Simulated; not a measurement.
## ScAl₂: a faulty run and its cure

Intended: ScAl₂, r2SCAN, plane waves and PAW. The input:

```yaml
crystal:
  lattice:
    - [0.0, 3.7776526849, 3.7776526849]
    - [3.7776526849, 0.0, 3.7776526849]
    - [3.7776526849, 3.7776526849, 0.0]
  atoms:
    - { symbol: Sc, position: [0.5, 0.5, 0.5] }
    - { symbol: Sc, position: [0.75, 0.75, 0.75] }
    - { symbol: Al, position: [0.125, 0.125, 0.125] }
    - { symbol: Al, position: [0.625, 0.125, 0.125] }
    - { symbol: Al, position: [0.125, 0.625, 0.125] }
    - { symbol: Al, position: [0.125, 0.125, 0.625] }
basis:
  ecutwfc: 500
kpoints:
  mp_grid: { grid: [1, 1, 1] }
hamiltonian:
  xc: r2scan
scf:
  occupations: { method: gaussian, width: 0.1 }
output:
  forces: true
  stress: true
  eigenvalues: true
```

Command:

```bash
dft run input.yaml --threads 1 --pin off --max-ram 2560MiB --backend cpu --events-out ev --progress --plain --runs-dir out
```

The program printed (HF is the Harris–Foulkes energy, dr2 the density residual in eV):

```text
Pseudopotential: Sc, paw, valence charge 11, recommended cutoff 500 eV (meta_gga)
Pseudopotential: Al, paw, valence charge 3, recommended cutoff 500 eV (meta_gga)
Crystal: 6 atoms, lattice volume = 107.819 Å³
Basis set: ecut = 500 eV, 2733 PW (Γ), exchange–correlation on 160×160×160 points (64 copies of the dense FFT grid, shifted against one another)
Bands: 23, of which v1, the nominal top of the filled ones, is band 17 counted from 1 (16 counted from 0)
Symmetry: 48 space group operations
Space group: Fd-3m (ITA 227), of the structure as read, at distance tolerance 4.8e-5 Å
k-points: 1
PAW frozen core: Sc, regenerated for the run's functional (the file was generated under x = pbe(κ = 0.804, μ = 0.2195), c = pbe(β = 0.0667))
PAW frozen core: Al, regenerated for the run's functional (the file was generated under x = pbe(κ = 0.804, μ = 0.2195), c = pbe(β = 0.0667))
Initial density: superposition of atomic densities, corrected by the library's trained network
SCF iter   1: HF=-6444.685441 eV  Δρ=2.95e-2  dr2=2.84e0  dr2_τ=4.70e-2
SCF iter   2: HF=-6444.357395 eV  Δρ=1.10e-2  dr2=4.08e-1  dr2_τ=1.38e-2
SCF iter   3: HF=-6444.349089 eV  Δρ=5.23e-3  dr2=6.01e-2  dr2_τ=1.33e-3
SCF iter   4: HF=-6444.350403 eV  Δρ=8.41e-4  dr2=7.15e-4  dr2_τ=6.64e-5
SCF iter   5: HF=-6444.351107 eV  Δρ=2.21e-4  dr2=7.77e-5  dr2_τ=7.19e-7
SCF iter   6: HF=-6444.351174 eV  Δρ=5.57e-5  dr2=3.57e-6  dr2_τ=1.06e-7
SCF iter   7: HF=-6444.351178 eV  Δρ=1.03e-5  dr2=1.76e-7  dr2_τ=6.51e-9
SCF iter   8: F=-6444.351178 eV  HF=-6444.351178 eV  Δρ=1.63e-6  dr2=2.86e-9  dr2_τ=1.04e-10
SCF 1 converged in 8 iterations: F = -6444.351178 eV  dr2 = 2.86e-9
SCF converged after 8 iterations
Free energy (F): -6444.351178 eV
E sigma→0 (E₀):  -6444.294759 eV
Entropy (-TS):   -0.112838 eV (-18.806 meV/atom)
Fermi energy:    7.170923 eV
--- Forces (eV/Å), atoms counted from 1 ---
  atom   1  Sc     0.00000000     0.00000000    -0.00000000
  atom   2  Sc    -0.00000000     0.00000000     0.00000000
  atom   3  Al     0.00000000     0.00000000     0.00000000
  atom   4  Al    -0.00000000     0.00000000     0.00000000
  atom   5  Al    -0.00000000     0.00000000     0.00000000
  atom   6  Al     0.00000000    -0.00000000    -0.00000000
--- Stress (GPa, compression-positive) ---
        0.915508       0.000000       0.000000
        0.000000       0.915508       0.000000
       -0.000000      -0.000000       0.915508
  P = ⅓ Tr σ = 0.9155 GPa (9.155 kbar)
```

**Question.** What is the cause?
A. A Hubbard U on a shell that the atom lacks
B. Fixed occupations on a metal
C. A relaxation cut at too few steps
D. Starting moments far too small
E. One k-point for a metal

**Answer.** E. One point can't sample a Fermi surface. The cure is a converged mesh.

Mended input, as a difference:

```diff
 kpoints:
-  mp_grid: { grid: [1, 1, 1] }
+  mp_grid: { grid: [8, 8, 8] }
```

The mended run converges, with a pressure of 0.03 GPa, no gap. The faulty run's energy lay 291 meV per atom higher.

The mended run took 22 s on 1 thread of Intel(R) Xeon(R) Processor @ 2.50GHz (Skylake/Cascade Lake), on a shared host, peak memory 0.68 GiB.